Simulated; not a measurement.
# Fermi surface of NbRu (P4/mmm)

```
CELL_PARAMETERS angstrom
3.05159 0.00000 0.00000
0.00000 3.05159 0.00000
0.00000 0.00000 3.38971
ATOMIC_POSITIONS crystal
Nb 0.00000 0.00000 0.00000
Ru 0.50000 0.50000 0.50000
```

Conventional cell: a = 3.052 Å, b = 3.052 Å, c = 3.390 Å, α = 90.00°, β = 90.00°, γ = 90.00°. Nb (atom 1) is surrounded by 8 Ru at 2.74 Å and 4 Nb at 3.05 Å. Ru (atom 2) has 8 Nb at 2.74 Å and 4 Ru at 3.05 Å as nearest neighbours.

Computed, not measured; unless marked otherwise by r²SCAN, all-electron LAPW, scalar-relativistic. k mesh 10×10×10, fine mesh 20×20×16, Fermi-Dirac smearing of 0.100 eV, basis error target 1 meV/atom. The cell was relaxed by PAW under this functional.

Levels and slopes are solved on a 20×20×16 mesh, and each state is taken as quadratic over its cell.

(1) What is the density of states at the Fermi level, and which bare Sommerfeld coefficient follows?

(2) What Drude plasma energy and σ/τ do the band velocities give?

(3) Which bands cross the Fermi level, and what do they carry?

(4) Map the plane k₃ = 0 of the mesh: how many bands lie under the Fermi level at each point, counted from the least on the plane?

(5) On PAW files the program sums the optical response inside the mesh cells, interband lines and its own Drude term. Where does ε₁ rise through zero (a sharp plasmon if ε₂ is small there), and how much light is reflected?

(6) What does PAW give for the same cell?

Answers

(1) N(E_F) = 1.09 states/eV/atom (both spins), so γ = (π²/3) k_B² N(E_F) = 2.58 mJ/(mol-atom K²) without electron-phonon or spin-fluctuation enhancement.

(2) (ħω_p,α)² = (e²/ε₀VN_k) Σ_nkσ (∂E/∂k_α)² δ(E − E_F) gives ħω_p = (7.29, 7.29, 7.42) eV along x, y, z, and σ/τ = ε₀ω_p² = 10.9×10²⁰ Ω⁻¹m⁻¹s⁻¹ along x. Weighted by the density of states, the mean Fermi speed is 0.509×10⁶ m/s; the surface has an area of 28.8 Å⁻² for each spin direction.

(3) 

| band | filled part | N (states/eV/cell) | speed (10⁶ m/s) | 5th to 95th percentile | area (Å⁻²) | filling |
| --- | --- | --- | --- | --- | --- | --- |
| 1 | 1.00 | 0.0226 | 0.912 | 0.81 to 1.05 | 0.534 | nearly full |
| 2 | 0.97 | 0.0957 | 1 | 0.85 to 1.14 | 2.48 | nearly full |
| 3 | 0.42 | 1.34 | 0.504 | 0.28 to 0.77 | 17.4 | partly filled |
| 4 | 0.11 | 0.735 | 0.443 | 0.19 to 0.71 | 8.43 | partly filled |

(4) k₁ runs to the right and k₂ upwards, each from −½ to ½ with 0 in the middle (the axes needn't be at right angles):
```
01112223344433222111
11122233344433322211
11222223344433222221
22222222333332222222
22222222233322222222
22322222222222222232
33332222222222222333
33333222222222223333
44443322222222233444
44443322222222233444
44443322222222233444
33333222222222223333
33332222222222222333
22322222222222222232
22222222233322222222
22222222333332222222
11222223344433222221
11122233344433322211
01112223344433222111
00112223344433222110
```

(5) 

```json
{
  "Fine mesh": "20, 20, 16",
  "Window top": "25 eV",
  "Line width": "0.15 eV",
  "Drude damping": "0.1 eV",
  "ε₁ rises through zero at x": "1.43, 10.41, 11.41, 21.73, 23.93 eV",
  "ε₂ there x": "29.59, 1.16, 2.08, 0.97, 0.63",
  "ε₁ rises through zero at z": "1.37, 10.77, 14.87, 16.95, 18.34 eV",
  "ε₂ there z": "21.01, 1.25, 2.36, 2.22, 1.54",
  "Plasma energy (x, y, z)": "7.076, 7.076, 7.051 eV",
  "Reflectivity at 1 eV, x-polarised": "0.7221",
  "Reflectivity at 2 eV, x-polarised": "0.5679",
  "Reflectivity at 3 eV, x-polarised": "0.6197"
}
```

The plasma energy here is the program's own sum at the run's smearing; it differs from the value above by up to 5 %, through mesh and smearing.

(6) N(E_F) = 1.1 states/eV/atom and ħω_p,x = 7.29 eV.

Known limits: these sums move with the mesh, by several per cent and more for small sheets; frozen-core PAW files fitted under PBE, their cores solved anew for the functional of the run.

Run times: of two timed runs behind this (r2SCAN band structure; inputs of 2 atoms), the shorter took 5.6 min of wall time and the longer 7 min, on one thread of Arm Neoverse V2. Launch command: `dft run input.yaml --threads 1 --pin off --max-ram 3072MiB --backend cpu --events-out ev --progress --plain --runs-dir out`. The hosts were shared, so the times are rough. The program was a development build.
